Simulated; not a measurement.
VOF3: O-17 NMR of the central transition

Cell: a Materials Project structure (computed, not necessarily an observed phase).

Space group Pna2_1 (No. 33); a = 10.0717, b = 5.6502, c = 4.9142 Å.

| site | Wyckoff | site symmetry | x | y | z |
| --- | --- | --- | --- | --- | --- |
| V | 4a | 1 | 0.2598 | 0.1148 | 0.4687 |
| O | 4a | 1 | 0.8156 | 0.1877 | 0.2609 |
| F9 | 4a | 1 | 0.0994 | 0.5550 | 0.1752 |
| F11 | 4a | 1 | 0.3106 | 0.8252 | 0.2453 |
| F13 | 4a | 1 | 0.0972 | 0.0583 | 0.3469 |

One atom of each set is listed.

The numbers come from a DFT calculation (PBE, plane waves and PAW, scalar-relativistic, 420 eV cutoff, Γ-centred 3×4×5 k-points, Fermi–Dirac smearing 0.02 eV).

O-17 has I = 5/2 and Q = -25.58 mb (Pyykkö 2018); at 18.8 T its Larmor frequency is ν₀ = 108.6 MHz. Only the quadrupole interaction is simulated: positions count from each site's isotropic chemical shift, and J coupling is left out, as are shift anisotropy and dipolar coupling, which fast spinning averages.

Problem. Simulate the second-order pattern (fast magic-angle spinning, Gaussian broadening 0.03 kHz) of site O (1 V at 1.61 Å; also 1 V at 2.36 Å).

Solution. The calculation gives C_Q = -2.41 MHz and η = 0.66, so ν_Q = 0.361 MHz and the centre of gravity lies at -3.38 ppm (-0.367 kHz).

```tsv
offset (kHz)	height
-0.8991	0
-0.8585	4
-0.8180	8
-0.7774	9
-0.7368	16
-0.6963	24
-0.6557	26
-0.6151	28
-0.5746	31
-0.5340	35
-0.4934	50
-0.4529	100
-0.4123	79
-0.3717	75
-0.3312	88
-0.2906	77
-0.2500	59
-0.2095	50
-0.1689	45
-0.1284	41
-0.0878	38
-0.0472	34
-0.0067	12
0.0339	0
```

The largest force is 1.3 eV/Å, so the atoms aren't at the calculated equilibrium and relaxing them would move these values.

Hardware: 1 thread of Arm Neoverse V2 (aarch64; 8 cores open to the job, memory cap 2.5 GiB, no GPU), a shared host with a load of 0.8 a core. Wall time 79 s, CPU time 80 s, peak memory 0.69 GiB.
